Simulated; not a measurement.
AgI:

```
CELL_PARAMETERS angstrom
0.00000 3.08450 3.08450
3.08450 0.00000 3.08450
3.08450 3.08450 0.00000
ATOMIC_POSITIONS crystal
I 0.50000 0.50000 0.50000
Ag 0.00000 0.00000 0.00000
```

Measurements of this composition are mostly on another form, of space group No. 229.

Base run:

| Item | Value |
| --- | --- |
| Program | unnamed code |
| Functional | PBEsol |
| Potentials or basis | all-electron LAPW, non-relativistic |
| Cutoff | 196 eV (chosen from the basis error) |
| Basis error allowed | 0.001 eV/atom |
| k mesh | 8 × 8 × 8 |
| Occupations | fermi-dirac, width 0.05 eV |
| Spin | no spin polarisation |

Its results: band gap on the k mesh 1.37 eV, indirect (least direct gap 3.24 eV); pressure -1.4 GPa.

Task: The run is repeated on the same cell with these changes: potentials or basis from all-electron LAPW, non-relativistic to all-electron PAW datasets made for the crystal. What comes out?

Result: Band gap on the k mesh 0.63 eV, indirect (least direct gap 2.13 eV); pressure -3.3 GPa.

Caveats: spin-orbit coupling is left out, which moves the levels of the heavy elements; relativity is left out, which matters for the heavier elements (some runs).

The runs don't all hold the same shells in valence.

Of two timed runs behind this (PBEsol band structure; inputs of 2 atoms), the shorter needed 12 s of wall time and the longer 15 s, on one thread of Arm Neoverse V2. Launch command: `dft run input.yaml --threads 1 --pin off --max-ram 3072MiB --backend cpu --events-out ev --progress --plain --runs-dir out`. The hosts were shared, and the program was a development build.
